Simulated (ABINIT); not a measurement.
A calculation with ABINIT 10.8.3 (patched build) of AgPt (native input, structure from a POSCAR):

File run.abi:

```
pp_dirpath "./"
pseudos "Pt.GGA_PBE-JTH.xml, Ag.GGA_PBE-JTH.xml"

structure "poscar:POSCAR"
natom 2

ecut 17.0
pawecutdg 34.0
pawxcdev 0

kptopt 1
ngkpt 11 11 11
nshiftk 1
shiftk 0.0 0.0 0.0

ixc 11

nband 15
occopt 3
tsmear 0.05 eV

nstep 100
tolvrs 1.0e-9

iomode 3
prtwf 0
prteig 0
prtebands 0
prtden 1
prtvha 1
prtvclmb 1
prtpot 1
```

File POSCAR:

```
AgPt
1.0
    1.3976728764      0.8069468114      4.7464981863
   -1.3976728764      0.8069468114      4.7464981863
    0.0000000000     -1.6138936228      4.7464981863
Pt Ag
1 1
Direct
    0.5000000000      0.5000000000      0.5000000000  Pt
    0.0000000000      0.0000000000      0.0000000000  Ag
```

Potentials or basis: JTH PAW PBE v2.0.

The run is started by

```bash
$ abinit run.abi > log 2>&1
```

The cell comes from a database or a generator and needn't be the stable form of this composition.

Write the same calculation in another form: ASE script, Cartesian positions.

As run:

The input run.py:

```python
import json, os
import numpy as np
from ase.units import GPa
from ase.calculators.abinit import Abinit, AbinitProfile
from ase.io import read

atoms = read('AgPt.xyz')

profile = AbinitProfile(command='abinit', pp_paths=[os.path.abspath('pseudos')])
params = dict(
    pps='pawxml', xc='PBE',
    ecut=462.5936,
    pawecutdg=925.1871,
    pawxcdev=0,
    kptopt=1,
    ngkpt=[11, 11, 11],
    nshiftk=1,
    shiftk=[0.0, 0.0, 0.0],
    ixc=11,
    nband=15,
    occopt=3,
    tsmear=0.05,
    nstep=100,
    tolvrs=1e-09,
    prtwf=0,
    prtden=0,
)

atoms.calc = Abinit(profile=profile, directory='run', **params)
energy = atoms.get_potential_energy()
forces = atoms.get_forces()
stress = atoms.get_stress()
print(f'energy {energy:.6f} eV')
print('forces (eV/A)')
print(np.round(forces, 5))
print('stress (GPa, Voigt, tension positive)', np.round(stress / GPa, 4))
json.dump(dict(energy=energy, forces=forces.tolist(), stress=stress.tolist(), cell=atoms.cell.tolist(), frac=atoms.get_scaled_positions(wrap=False).tolist()), open('results.json', 'w'))
```

The input AgPt.xyz:

```xyz
2
Lattice="1.3976728764 0.8069468114 4.7464981863 -1.3976728764 0.8069468114 4.7464981863 0.0000000000 -1.6138936228 4.7464981863" Properties=species:S:1:pos:R:3 pbc="T T T"
Pt     0.0000000000      0.0000000000      7.1197472794
Ag     0.0000000000      0.0000000000      0.0000000000
```

Potentials or basis: JTH PAW PBE v2.0.

Command:

```bash
$ python run.py
```

Both were run:

|  | native input, structure from a POSCAR | ASE script, Cartesian positions |
| --- | --- | --- |
| Pressure | 4.3 GPa | 4.3 GPa |
| Band gap on the k mesh | none (metal or under the smearing width) | none (metal or under the smearing width) |
| Valence electrons inside the program's atomic spheres | Pt 8.54; Ag 9.88 | Pt 8.54; Ag 9.88 |

Keys that steer only the numerical path or the files written may differ.

Two timed runs behind this (PBE single point; inputs of 2 atoms) needed 2.3 min of wall time each, on one thread of Arm Neoverse V1. The hosts were shared, so the times are rough.
